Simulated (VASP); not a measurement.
# Cu2O (Cuprite) (Pn-3m) in VASP: further runs

One crystal, Cu2O (Cuprite), is run at these levels: PBE; tasks: single point, relaxation of cell and atoms.

Program: VASP 6.6.1. These are calculated values, not measurements. Logs are shortened: lines on timing, memory, paths and dates and some standing lists are left out, and cuts for length are marked.

**Measured values to compare with.**

“Importance of surface oxygen vacancies for ultrafast hot carrier relaxation and transport in Cu2O”, 2021, arxiv:2103.03167 quotes, for a bulk crystal of Cu2O: band gap 2.17 eV (direct).

The runs below are set against these values where they give the same quantity.

## (1) The crystal as given

Symmetry: Pn-3m, No. 224, cubic system. Conventional cell: a = 4.260 Å, b = 4.260 Å, c = 4.260 Å, α = 90.00°, β = 90.00°, γ = 90.00°. Around Cu (site symmetry -3m) lie 2 O at 1.84 Å. O (site symmetry -43m) is surrounded by 4 Cu at 1.84 Å.

## (2) Single point, PBE

INCAR

```
  PREC = Accurate
  ENCUT = 520
  EDIFF = 1E-7
  ISMEAR = 0
  SIGMA = 0.011
  LREAL = F
  LASPH = T
  NELM = 80
  ALGO = Normal
  ISIF = 2
  LWAVE = F
  LCHARG = F
  GGA = PE
```

KPOINTS

```
regular mesh
0
Gamma
  6 6 6
```

POSCAR

```
Cu2O
1.0
    4.2600000000      0.0000000000      0.0000000000
    0.0000000000      4.2600000000      0.0000000000
    0.0000000000      0.0000000000      4.2600000000
Cu O
4 2
Direct
    0.7500000000      0.2500000000      0.7500000000
    0.7500000000      0.7500000000      0.2500000000
    0.2500000000      0.7500000000      0.7500000000
    0.2500000000      0.2500000000      0.2500000000
    0.5000000000      0.5000000000      0.5000000000
    0.0000000000      0.0000000000      0.0000000000
```

Potentials or basis: VASP PAW PBE potentials, release 64 (Cu, O).

On the command line:

```sh
cat potpaw_PBE.64/Cu/POTCAR potpaw_PBE.64/O/POTCAR > POTCAR
mpirun -np 1 vasp_std > vasp.out
```

OUTCAR:

```text
PREC = Accurate
   ENCUT = 520
   EDIFF = 1E-7
   ISMEAR = 0
   LREAL = F
   LASPH = T
   NELM = 80
   ISIF = 2
   GGA = PE

 ion  position               nearest neighbor table
   1  0.750  0.250  0.750-   5 1.84   6 1.84
   2  0.750  0.750  0.250-   5 1.84   6 1.84
   3  0.250  0.750  0.750-   5 1.84   6 1.84
   4  0.250  0.250  0.250-   5 1.84   6 1.84
   5  0.500  0.500  0.500-   1 1.84   2 1.84   3 1.84   4 1.84
   6  0.000  0.000  0.000-   1 1.84   2 1.84   3 1.84   4 1.84

  LATTYP: Found a simple cubic cell.
 ALAT       =     4.2600000000

  Lattice vectors:

 A1 = (   4.2600000000,   0.0000000000,   0.0000000000)
 A2 = (   0.0000000000,   4.2600000000,   0.0000000000)
 A3 = (   0.0000000000,   0.0000000000,   4.2600000000)

Analysis of symmetry for initial positions (statically):
=====================================================================
 Subroutine PRICEL returns:
 Original cell was already a primitive cell.

 Routine SETGRP: Setting up the symmetry group for a
 simple cubic supercell.

 Subroutine GETGRP returns: Found 48 space group operations
 (whereof 24 operations were pure point group operations)
 out of a pool of 48 trial point group operations.

The static configuration has the point symmetry T_d .
 The point group associated with its full space group is O_h .

Analysis of symmetry for dynamics (positions and initial velocities):
=====================================================================
 Subroutine PRICEL returns:
 Original cell was already a primitive cell.

 Routine SETGRP: Setting up the symmetry group for a
 simple cubic supercell.

 Subroutine GETGRP returns: Found 48 space group operations
 (whereof 24 operations were pure point group operations)
 out of a pool of 48 trial point group operations.

The dynamic configuration has the point symmetry T_d .
 The point group associated with its full space group is O_h .

 Subroutine INISYM returns: Found 48 space group operations
 (whereof 24 operations are pure point group operations),
 and found     1 'primitive' translations

----------------------------------------------------------------------------------------

                                     Primitive cell

  volume of cell :      77.3088

  direct lattice vectors                    reciprocal lattice vectors
     4.260000000  0.000000000  0.000000000     0.234741784  0.000000000  0.000000000
     0.000000000  4.260000000  0.000000000     0.000000000  0.234741784  0.000000000
     0.000000000  0.000000000  4.260000000     0.000000000  0.000000000  0.234741784

  length of vectors
     4.260000000  4.260000000  4.260000000     0.234741784  0.234741784  0.234741784

  position of ions in fractional coordinates (direct lattice)
     0.750000000  0.250000000  0.750000000
     0.750000000  0.750000000  0.250000000
     0.250000000  0.750000000  0.750000000
     0.250000000  0.250000000  0.250000000
     0.500000000  0.500000000  0.500000000
     0.000000000  0.000000000  0.000000000

  ion indices of the primitive-cell ions
   primitive index   ion index
                 1           1
                 2           2
                 3           3
                 4           4
                 5           5
                 6           6

----------------------------------------------------------------------------------------

 KPOINTS: regular mesh

Automatic generation of k-mesh.
 Grid dimensions read from file:
 generate k-points for:    6    6    6

 Generating k-lattice:

  Cartesian coordinates                     Fractional coordinates (reciprocal lattice)
     0.039123631  0.000000000  0.000000000     0.166666667  0.000000000  0.000000000
     0.000000000  0.039123631  0.000000000     0.000000000  0.166666667  0.000000000
     0.000000000  0.000000000  0.039123631     0.000000000  0.000000000  0.166666667

  Length of vectors
     0.039123631  0.039123631  0.039123631

  Shift w.r.t. Gamma in fractional coordinates (k-lattice)
     0.000000000  0.000000000  0.000000000

 Subroutine IBZKPT returns following result:
 ===========================================

 Found     20 irreducible k-points:

 Following reciprocal coordinates:
            Coordinates               Weight
  0.000000  0.000000  0.000000      1.000000
  0.166667  0.000000  0.000000      6.000000
  0.333333  0.000000  0.000000      6.000000
  0.500000  0.000000  0.000000      3.000000
  0.166667  0.166667  0.000000     12.000000
  0.333333  0.166667  0.000000     24.000000
[... 12 lines left out ...]
  0.500000  0.500000  0.333333      6.000000
  0.500000  0.500000  0.500000      1.000000
   k-points           NKPTS =     20   k-points in BZ     NKDIM =     20   number of bands    NBANDS=     33
   number of dos      NEDOS =    301   number of ions     NIONS =      6
   total plane-waves  NPLWV =  32768
   dimension x,y,z NGX =    32 NGY =   32 NGZ =   32
   dimension x,y,z NGXF=    64 NGYF=   64 NGZF=   64
   ions per type =               4   2
   NGX,Y,Z   is equivalent  to a cutoff of  12.49, 12.49, 12.49 a.u.
   NGXF,Y,Z  is equivalent  to a cutoff of  24.98, 24.98, 24.98 a.u.
 SYSTEM =  unknown system
   PREC   = accura    normal or accurate (medium, high low for compatibility)
   ISTART =      0    job   : 0-new  1-cont  2-samecut
   ICHARG =      2    charge: 1-file 2-atom 10-const
   ISPIN  =      1    spin polarized calculation?
   LNONCOLLINEAR =      F non collinear calculations
   LSORBIT =      F    spin-orbit coupling
   LASPH  =      T    aspherical Exc in radial PAW
   ENCUT  =  520.0 eV  38.22 Ry    6.18 a.u.   7.92  7.92  7.92*2*pi/ulx,y,z
   NELM   =     80;   NELMIN=  2; NELMDL= -5     # of ELM steps
   EDIFF  = 0.1E-06   stopping-criterion for ELM
   LREAL  =      F    real-space projection
   EDIFFG = 0.1E-05   stopping-criterion for IOM
   NSW    =      0    number of steps for IOM
   IBRION =     -1    ionic relax: 0-MD 1-quasi-New 2-CG
   NFREE  =      0    steps in history (QN), initial steepest desc. (CG)
   ISIF   =      2    stress and relaxation
   ISYM   =      2    0-nonsym 1-usesym 2-fastsym
   POTIM  = 0.5000    time-step for ionic-motion
   TEBEG  =    0.0;   TEEND  =   0.0 temperature during run
   PSTRESS=    0.0 pullay stress
   NELECT =      56.0000    total number of electrons
   NUPDOWN=      -1.0000    fix difference up-down
   EMIN   =  10.00;   EMAX   =-10.00  energy-range for DOS
   EFERMI =   0.00;   METHOD = LEGACY
   ISMEAR =     0;   SIGMA  =   0.01  broadening in eV -4-tet -1-fermi 0-gaus
   EFERMI_NEDOS =   21; number of points for ismear=-14 and -15
   IALGO  =     38    algorithm
   IMIX   =      4    mixing-type and parameters
     AMIX     =   0.40;   BMIX     =  1.00
     AMIX_MAG =   1.60;   BMIX_MAG =  1.00
  volume/ion in A,a.u.               =      12.88        86.95
  Fermi-wavevector in a.u.,A,eV,Ry     =   1.470261  2.778391 29.411289  2.161669
  Thomas-Fermi vector in A             =   2.585540
   LORBIT       =      0    0 simple, 1 ext, 2 COOP (PROOUT), +10 PAW based schemes
   GGA     = PE    functional components
   LHFCALC =     F    Hartree Fock is set to
   AEXX    =    0.0000 exact exchange contribution
   IVDW    =     0    specifies the selected vdW correction
   LEPSILON=     F    determine dielectric tensor
   LRPA    =     F    only Hartree local field effects (RPA)
 non-spin polarized calculation
 Gauss-broadening in eV      SIGMA  =   0.01
  energy-cutoff  :      520.00
  volume of cell :       77.31
 maximum number of plane-waves:      2103
 NGX is ok and might be reduce to    32
   NGX = 15   NGY = 15   NGZ = 15

 number of electron      56.0000098 magnetization

 Free energy of the ion-electron system (eV)
  ---------------------------------------------------
  ext. energy  EPLUGINS =         0.00000000
  ---------------------------------------------------
  free energy    TOTEN  =       -27.25361282 eV

  energy without entropy =      -27.25361282  energy(sigma->0) =      -27.25361282

 E-fermi :   4.8802     XC(G=0): -11.0458

 val. band max:        4.7745826383   @ k =   0.0000   0.0000   0.0000
 cond. band min:       5.3133856829   @ k =   0.0000   0.0000   0.0000
 fundamental gap:      0.5388030446
 Fermi energy:         4.8801563403

 k-point     1 :       0.0000    0.0000    0.0000
  band No.  band energies     occupation
      1     -15.3862      2.00000
      2     -14.6478      2.00000
      3      -2.4732      2.00000
      4      -2.4732      2.00000
      5      -2.4732      2.00000
      6      -0.0894      2.00000
[... 25 lines left out ...]
     32      12.7257      0.00000
     33      12.7257      0.00000

 k-point     2 :       0.1667    0.0000    0.0000
  band No.  band energies     occupation
      1     -15.3357      2.00000
      2     -14.6961      2.00000
      3      -2.4040      2.00000
      4      -2.3707      2.00000
      5      -2.3707      2.00000
      6      -0.6333      2.00000
[... 25 lines left out ...]
     32      12.2562      0.00000
     33      12.5956      0.00000

 k-point     3 :       0.3333    0.0000    0.0000
  band No.  band energies     occupation
      1     -15.1990      2.00000
      2     -14.8294      2.00000
      3      -2.1872      2.00000
      4      -2.0951      2.00000
      5      -2.0951      2.00000
      6      -1.2650      2.00000
[... 25 lines left out ...]
     32      10.8005      0.00000
     33      12.3419      0.00000

 k-point     4 :       0.5000    0.0000    0.0000
  band No.  band energies     occupation
      1     -15.0135      2.00000
      2     -15.0135      2.00000
      3      -1.8591      2.00000
      4      -1.8591      2.00000
      5      -1.8057      2.00000
      6      -1.8057      2.00000
[... 529 lines left out ...]
     32       8.9342      0.00000
     33       9.4682      0.00000

 k-point    19 :       0.5000    0.5000    0.3333
  band No.  band energies     occupation
      1     -15.1803      2.00000
      2     -14.7648      2.00000
      3      -2.4340      2.00000
      4      -2.4340      2.00000
      5      -2.2235      2.00000
      6      -0.9683      2.00000
[... 25 lines left out ...]
     32       8.8873      0.00000
     33       9.7871      0.00000

 k-point    20 :       0.5000    0.5000    0.5000
  band No.  band energies     occupation
      1     -15.2062      2.00000
      2     -14.7254      2.00000
      3      -2.3755      2.00000
      4      -2.3755      2.00000
      5      -2.3755      2.00000
      6      -0.9173      2.00000
[... 25 lines left out ...]
     32       9.6704      0.00000
     33       9.6704      0.00000

------------------------ aborting loop because EDIFF is reached ----------------------------------------

  FORCE on cell =-STRESS in cart. coord.  units (eV):
  Direction    XX          YY          ZZ          XY          YZ          ZX
  --------------------------------------------------------------------------------------
  -------------------------------------------------------------------------------------
  Total        1.9404111      1.9404111      1.9404111     -0.0000000      0.0000000      0.0000000
  in kB       40.2138390     40.2138390     40.2138390     -0.0000000      0.0000000      0.0000000
  external PRESSURE =      40.2138390 kB  Pullay stress =       0.0000000 kB

 VOLUME and BASIS-vectors are now :
 -----------------------------------------------------------------------------
  energy-cutoff  :      520.00
  volume of cell :       77.31
      direct lattice vectors                 reciprocal lattice vectors
     4.260000000  0.000000000  0.000000000     0.234741784  0.000000000  0.000000000
     0.000000000  4.260000000  0.000000000     0.000000000  0.234741784  0.000000000
     0.000000000  0.000000000  4.260000000     0.000000000  0.000000000  0.234741784

 POSITION                                       TOTAL-FORCE (eV/Angst)
 -----------------------------------------------------------------------------------
      3.19500      1.06500      3.19500         0.000000     -0.000000      0.000000
      3.19500      3.19500      1.06500         0.000000      0.000000     -0.000000
      1.06500      3.19500      3.19500         0.000000     -0.000000     -0.000000
      1.06500      1.06500      1.06500        -0.000000      0.000000     -0.000000
      2.13000      2.13000      2.13000        -0.000000      0.000000      0.000000
      0.00000      0.00000      0.00000        -0.000000      0.000000      0.000000
 -----------------------------------------------------------------------------------
    total drift:                               -0.000000      0.000000      0.000000

  FREE ENERGIE OF THE ION-ELECTRON SYSTEM (eV)
  ---------------------------------------------------
  free  energy   TOTEN  =       -27.2536128172 eV

  energy  without entropy=      -27.2536128172  energy(sigma->0) =      -27.25361282
```

Run time: 43 s. Hardware: 1 thread of Intel Xeon Platinum 8559C (Emerald Rapids), shared host; peak memory 0.19 GiB.

Results:

```yaml
Free_energy: -27.2536 eV
Pressure: 4.0 GPa
Band_gap_on_the_k_mesh: 0.54 eV, direct
```

## (3) Relaxation of cell and atoms, PBE

INCAR

```
PREC     = Accurate       # precision mode
ENCUT    = 600            # plane-wave cutoff, eV
EDIFF    = 1E-6           # SCF threshold, eV
ISMEAR   = -1             # smearing method
SIGMA    = 0.05           # smearing width, eV
LREAL    = F              # projectors in reciprocal space
LASPH    = T              # aspherical terms in the spheres
NELM     = 100            # most SCF steps
ALGO     = Fast           # electronic algorithm
ISIF     = 3              # what is computed and relaxed
LWAVE    = F              # write WAVECAR
LCHARG   = F              # write CHGCAR
GGA      = PE             # functional
IBRION   = 2              # ionic algorithm
NSW      = 60             # ionic steps
EDIFFG   = -0.02          # ionic threshold
```

KPOINTS is that of step 2.

POSCAR is that of step 2.

Potentials or basis: VASP PAW PBE potentials, release 64 (Cu, O).

On the command line:

```sh
cat potpaw_PBE.64/Cu/POTCAR potpaw_PBE.64/O/POTCAR > POTCAR
mpirun -np 1 vasp_std > vasp.out
```

It took 2.6 min on 1 thread of Intel Xeon Platinum 8559C (Emerald Rapids), shared host; peak memory 0.22 GiB.

It converged, with:

| Item | Value |
| --- | --- |
| Free energy | -27.2901 eV |
| Relaxed volume | 13.32 Å³/atom |
| Relaxed cell | a = 4.307 Å, b = 4.307 Å, c = 4.307 Å, α = 90.00°, β = 90.00°, γ = 90.00° |
| Space group after relaxing (to 0.05 Å) | Pn-3m (No. 224) |
| Energy gained by relaxing | 5.3 meV/atom |
| Ionic steps | 3 |
| Pressure after relaxing | 0.0 GPa |
| Band gap on the k mesh | 0.47 eV, direct |

The path:
```tsv
step	energy change (eV)	largest force (eV/Å)	pressure (GPa)	volume (Å³)
1	0.0000	0.0000	3.99	77.31
2	-0.0271	0.0000	-1.42	80.95
3	-0.0315	0.0000	0.03	79.92
```

Final structure:
```xyz
6
Lattice="4.3074 0.0000 0.0000 0.0000 4.3074 0.0000 0.0000 0.0000 4.3074" Properties=species:S:1:pos:R:3 pbc="T T T"
Cu    3.2306    1.0769    3.2306
Cu    3.2306    3.2306    1.0769
Cu    1.0769    3.2306    3.2306
Cu    1.0769    1.0769    1.0769
O     2.1537    2.1537    2.1537
O     0.0000    0.0000    0.0000
```

Levels at points of the mesh, in eV from the valence-band top:
| k point | band 26 | band 27 | band 28 | band 29 | band 30 | band 31 |
| --- | --- | --- | --- | --- | --- | --- |
| (0.00, 0.00, 0.00) | 0.00 | 0.00 | 0.00 | 0.47 | 1.36 | 1.36 |
| (0.50, 0.00, 0.00) | -1.14 | -0.37 | -0.37 | 2.19 | 2.19 | 4.26 |
| (0.50, 0.50, 0.00) | -1.15 | -0.62 | -0.62 | 1.91 | 1.91 | 3.79 |
| (0.50, 0.50, 0.50) | -0.54 | -0.54 | -0.54 | 2.51 | 2.51 | 2.51 |

A k mesh can miss the band edges. Zero-point motion and thermal expansion aren't in these numbers.

## (4) For comparison

An earlier run on the cell as given: functional PBE; potentials or basis VASP PAW PBE potentials, release 64 (Cu, O); cutoff 520 eV; k mesh 6 × 6 × 6; occupations fermi-dirac, width 0.05 eV; no spin polarisation.

- Pressure: 4.0 GPa
- Band gap on the k mesh: 0.54 eV, direct

## (5) Overview

| task | cell | cutoff (eV) | smearing | gap on the mesh (eV) | pressure (GPa) |
| --- | --- | --- | --- | --- | --- |
| single point | as given | 520 | gaussian 0.011 eV | 0.54 | 4.0 |
| relaxation of cell and atoms | relaxed | 600 | fermi-dirac 0.05 eV | 0.47 | 0.0 |
| single point | as given | 520 | fermi-dirac 0.05 eV | 0.54 | 4.0 |

Alike in all rows: level PBE; potentials or basis VASP PAW PBE potentials, release 64 (Cu, O); no spin polarisation; k mesh 6 × 6 × 6.

Absolute energies hang on the potentials; compare differences alone.

## (6) Against experiment

Step 2. Measured gap of Cu2O: 2.17 eV (direct; quoted in “Importance of surface oxygen vacancies for ultrafast hot carrier relaxation and transport in Cu2O”, 2021, arxiv:2103.03167). This calculation gives 0.54 eV (-1.63 eV). So large a miss can be the level of theory's own, or it may mean another phase, state or a wrong row. The value is that of PBE on a finite k mesh, which can miss the band edges, without temperature or zero-point motion. Semilocal functionals fall short of measured gaps as a rule.
